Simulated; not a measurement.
## Te$_{2}$Rh: vacancy hop by nudged elastic band

Run with:

```bash
dft run input.yaml --threads 4 --pin off --max-ram 8192MiB --backend cpu --events-out ev --progress --plain --runs-dir out
```

input.yaml:

```yaml
crystal:
  lattice:
    - [7.83453398, -1.0e-08, 0.0]
    - [-3.917266, 6.78490602, 0.0]
    - [0.0, 0.0, 10.848736]
  atoms:
    - { symbol: Rh, position: [-0.00320917, -0.00364432, 0.00068259] }
    - { symbol: Te, position: [0.17458001, 0.33503811, 0.12418879] }
    - { symbol: Te, position: [0.33614387, 0.16644364, 0.37342202] }
    - { symbol: Rh, position: [-0.00139961, -0.00063694, 0.49991985] }
    - { symbol: Te, position: [0.1648131, 0.33319437, 0.62234886] }
    - { symbol: Te, position: [0.33770004, 0.16869157, 0.87258258] }
    - { symbol: Rh, position: [0.00209353, 0.50129045, -0.00378074] }
    - { symbol: Te, position: [0.16820516, 0.83065436, 0.12256864] }
    - { symbol: Te, position: [0.32924071, 0.66286201, 0.37402018] }
    - { symbol: Rh, position: [0.00379372, 0.50232001, 0.49956352] }
    - { symbol: Te, position: [0.16693973, 0.83272172, 0.62520014] }
    - { symbol: Te, position: [0.32973719, 0.67317898, 0.87605648] }
    - { symbol: Rh, position: [0.50188806, 0.00152926, -0.00060484] }
    - { symbol: Te, position: [0.67036523, 0.33597939, 0.12015332] }
    - { symbol: Te, position: [0.83200013, 0.16092946, 0.37484287] }
    - { symbol: Rh, position: [0.49949583, 0.00013269, 0.49820261] }
    - { symbol: Te, position: [0.66923756, 0.33744699, 0.62359421] }
    - { symbol: Te, position: [0.82708781, 0.16249321, 0.87528951] }
    - { symbol: Rh, position: [0.49551363, 0.49421749, 0.00056715] }
    - { symbol: Te, position: [0.66579893, 0.8301171, 0.12520971] }
    - { symbol: Rh, position: [0.49903118, 0.49676338, 0.49884745] }
    - { symbol: Te, position: [0.6668567, 0.8307163, 0.62247638] }
    - { symbol: Te, position: [0.82834371, 0.66021733, 0.87448907] }
kpoints:
  mp_grid: { grid: [2, 2, 2] }
magnetization:
  spin_polarized: false
scf:
  occupations: { method: cold, width: 0.15 }
hamiltonian:
  pseudopotentials: { kind: paw }
  xc: pbe
basis:
  ecutwfc: 420
neb:
  images: 3
  relax_end_points: true
  climbing: true
  f_tol: 0.05
  max_iterations: 40
  order_check: false
  final_atoms:
    - { symbol: Rh, position: [-0.00320917, -0.00364432, 0.00068259] }
    - { symbol: Te, position: [0.17458001, 0.33503811, 0.12418879] }
    - { symbol: Te, position: [0.33614387, 0.16644364, 0.37342202] }
    - { symbol: Rh, position: [-0.00139961, -0.00063694, 0.49991985] }
    - { symbol: Te, position: [0.1648131, 0.33319437, 0.62234886] }
    - { symbol: Te, position: [0.33770004, 0.16869157, 0.87258258] }
    - { symbol: Rh, position: [0.00209353, 0.50129045, -0.00378074] }
    - { symbol: Te, position: [0.16820516, 0.83065436, 0.12256864] }
    - { symbol: Te, position: [0.32924071, 0.66286201, 0.37402018] }
    - { symbol: Rh, position: [0.00379372, 0.50232001, 0.49956352] }
    - { symbol: Te, position: [0.16693973, 0.83272172, 0.62520014] }
    - { symbol: Te, position: [0.32973719, 0.67317898, 0.87605648] }
    - { symbol: Rh, position: [0.50188806, 0.00152926, -0.00060484] }
    - { symbol: Te, position: [0.67036523, 0.33597939, 0.12015332] }
    - { symbol: Te, position: [0.83200013, 0.16092946, 0.37484287] }
    - { symbol: Rh, position: [0.49949583, 0.00013269, 0.49820261] }
    - { symbol: Te, position: [0.66923756, 0.33744699, 0.62359421] }
    - { symbol: Te, position: [0.82708781, 0.16249321, 0.87528951] }
    - { symbol: Rh, position: [0.49551363, 0.49421749, 0.00056715] }
    - { symbol: Te, position: [0.66579893, 0.8301171, 0.12520971] }
    - { symbol: Rh, position: [0.49903118, 0.49676338, 0.49884745] }
    - { symbol: Te, position: [0.82755686, 0.66231785, 0.37579951] }
    - { symbol: Te, position: [0.82834371, 0.66021733, 0.87448907] }
```

Origin of the cell: a database entry, scaled a little.

The cell is 2×2×2 cells of Te2Rh with one Te taken out; atom 22 (Te) hops into the empty site, 3.48 Å away before the end points are relaxed. All atoms were shaken by about 0.02 Å first.

Output (shortened):

```
SCF iter   1: F=—  HF=-155929.219145 eV  Δρ=5.11e-3  dr2=1.75e-1  defer=65
SCF iter   2: F=—  HF=-155929.214745 eV  S|Δr|=    0.00e0  Δρ=3.75e-3  dr2=8.20e-2  defer=70
SCF iter   3: F=—  HF=-155929.202928 eV  S|Δr|=    0.00e0  Δρ=1.12e-3  dr2=1.06e-2  defer=70
[… 4 lines left out …]
SCF iter   8: F=—  HF=-155929.201665 eV  S|Δr|=    0.00e0  Δρ=9.02e-6  dr2=7.85e-7  defer=70
SCF iter   9: F=—  HF=-155929.201665 eV  S|Δr|=    0.00e0  Δρ=2.71e-6  dr2=1.02e-7  defer=70
SCF iter  10: F=-155929.201665 eV  HF=-155929.201665 eV  S|Δr|=    0.00e0  Δρ=1.19e-6  dr2=2.09e-8
NEB iter   1: max|band force component| = 7.648e0 eV/Å  barrier→ = 4.5722 eV  barrier← = 4.5722 eV  Δτ_max = 0.2000 Å  (50 SCF iters)
NEB iter   2: max|band force component| = 2.626e0 eV/Å  barrier→ = 2.1498 eV  barrier← = 2.1498 eV  Δτ_max = 0.1982 Å  (28 SCF iters)
NEB iter   3: max|band force component| = 9.977e-1 eV/Å  barrier→ = 1.6656 eV  barrier← = 1.6656 eV  Δτ_max = 0.2000 Å  (26 SCF iters)
NEB iter   4: max|band force component| = 1.073e0 eV/Å  barrier→ = 1.4739 eV  barrier← = 1.4739 eV  Δτ_max = 0.1008 Å  (27 SCF iters)
NEB iter   5: max|band force component| = 4.564e-1 eV/Å  barrier→ = 1.3297 eV  barrier← = 1.3298 eV  CI = image 2  Δτ_max = 0.0952 Å  (24 SCF iters)
NEB iter   6: max|band force component| = 9.373e-1 eV/Å  barrier→ = 1.2894 eV  barrier← = 1.2894 eV  CI = image 2  Δτ_max = 0.0492 Å  (24 SCF iters)
NEB iter   7: max|band force component| = 2.485e-1 eV/Å  barrier→ = 1.2604 eV  barrier← = 1.2605 eV  CI = image 2  Δτ_max = 0.0549 Å  (24 SCF iters)
NEB iter   8: max|band force component| = 1.997e-1 eV/Å  barrier→ = 1.2364 eV  barrier← = 1.2365 eV  CI = image 2  Δτ_max = 0.0278 Å  (25 SCF iters)
NEB iter   9: max|band force component| = 1.680e-1 eV/Å  barrier→ = 1.2361 eV  barrier← = 1.2362 eV  CI = image 2  Δτ_max = 0.0421 Å  (21 SCF iters)
NEB iter  10: max|band force component| = 9.049e-2 eV/Å  barrier→ = 1.2317 eV  barrier← = 1.2317 eV  CI = image 2  Δτ_max = 0.0426 Å  (23 SCF iters)
NEB iter  11: max|band force component| = 9.709e-2 eV/Å  barrier→ = 1.2283 eV  barrier← = 1.2284 eV  CI = image 2  Δτ_max = 0.0215 Å  (22 SCF iters)
NEB iter  12: max|band force component| = 8.052e-2 eV/Å  barrier→ = 1.2277 eV  barrier← = 1.2277 eV  CI = image 2  Δτ_max = 0.0427 Å  (21 SCF iters)
NEB iter  13: max|band force component| = 5.934e-2 eV/Å  barrier→ = 1.2254 eV  barrier← = 1.2254 eV  CI = image 2  Δτ_max = 0.0211 Å  (22 SCF iters)
NEB iter  14: max|band force component| = 4.340e-2 eV/Å  barrier→ = 1.2241 eV  barrier← = 1.2242 eV  CI = image 2  Δτ_max = 0.0000 Å  (20 SCF iters)
--- NEB band (5 images, 14 band iterations, 357 SCF iterations, 148 more in tests of the images' electronic states and relaxations of end points) ---
  forward barrier  = 1.224121 eV
  backward barrier = 1.224161 eV
  lagrangian_above_aufbau_ev (what the smearing adds, to first order; not taken off the barriers): saddle image -0.007137 eV, end points -0.020132 and -0.018961 eV
  climbing image's point = of an order that was not read
  energies are F+E_penalty+E_count in eV, relative to image 0
  image     s (Å)  Δ vs image 0  max|band force component| (eV/Å)
      0    0.0000      0.000000                                 —
      1    1.1856      0.380198                          1.749e-2
  *   2    2.3713      1.224121                          3.614e-2
      3    3.5182      0.380798                          4.340e-2
      4    4.6651     -0.000040                                 —
```

The converged band:

```json
{"image": "0", "path over all atoms (Å)": "0.00", "ΔF (eV)": "0.000", "Te x": "1.99", "y": "5.63", "z (Å)": "6.71"}
{"image": "1", "path over all atoms (Å)": "1.19", "ΔF (eV)": "0.380", "Te x": "2.39", "y": "5.40", "z (Å)": "6.25"}
{"image": "2", "path over all atoms (Å)": "2.37", "ΔF (eV)": "1.224", "Te x": "3.26", "y": "4.90", "z (Å)": "5.73"}
{"image": "3", "path over all atoms (Å)": "3.52", "ΔF (eV)": "0.381", "Te x": "3.60", "y": "4.70", "z (Å)": "4.68"}
{"image": "4", "path over all atoms (Å)": "4.67", "ΔF (eV)": "0.000", "Te x": "3.89", "y": "4.54", "z (Å)": "4.12"}
```

Highest image (2), forces in eV/Å:

```xyz
23
Lattice="7.835 0.000 0.000 -3.917 6.785 0.000 0.000 0.000 10.849" Properties=species:S:1:pos:R:3:forces:R:3 pbc="T T T" image=2
Rh   -0.147   -0.219   -0.027   -0.018   -0.026   -0.005
Te    0.056    2.224    1.239    0.000    0.000    0.001
Te    2.153    1.013    3.778    0.006   -0.003    0.022
Rh    0.255    0.438    5.368    0.001    0.027   -0.001
Te   -0.214    2.380    6.968   -0.001    0.001   -0.037
Te    1.836    1.196    9.575   -0.001    0.001   -0.018
Rh   -1.861    3.331   -0.192   -0.014    0.008    0.009
Te   -2.040    5.500    1.340    0.010   -0.008    0.000
Te   -0.134    4.373    4.057    0.003   -0.004    0.000
Rh   -2.162    3.505    5.625    0.018   -0.011    0.005
Te   -1.744    5.832    6.839    0.000    0.012    0.003
Te    0.051    4.684    9.409   -0.004    0.003    0.012
Rh    3.792    0.067    0.103    0.004   -0.002   -0.015
Te    4.006    2.401    1.340    0.012   -0.004    0.000
Te    5.934    1.314    4.057    0.005   -0.001    0.000
Rh    4.015   -0.062    5.201    0.001   -0.001    0.004
Te    3.866    1.979    6.839   -0.010   -0.006    0.003
Te    5.758    0.999    9.409   -0.005    0.002    0.012
Rh    2.070    3.621   -0.027    0.013    0.029   -0.005
Te    1.798    5.742    1.529    0.010   -0.006   -0.018
Rh    1.703    2.944    5.368   -0.022   -0.015   -0.001
Te    3.263    4.895    5.730    0.006   -0.003    0.017
Te    4.022    4.457    9.278   -0.013    0.007    0.011
```

Barrier of this path: 1.22 eV forwards, 1.22 eV backwards, after 14 band iterations.

Caveats: no moments, though an odd count or open d shells may carry them; no spin-orbit coupling, though heavy elements are present; the k mesh is coarse if the cell is a metal; a small cell with a neutral vacancy and no spin, whose shape can make like sites unlike; the cell is held at a rescaled volume, and strain moves barriers; the hop was drawn among near neighbours and need not be the easiest path; few images and a loose tolerance, and neither the top nor the ends were tested for their order.

It ran for 12 min on 4 threads of Intel(R) Xeon(R) 6975P-C (Granite Rapids), with other jobs on the host, peak memory 4.5 GiB, from the program's own first density.
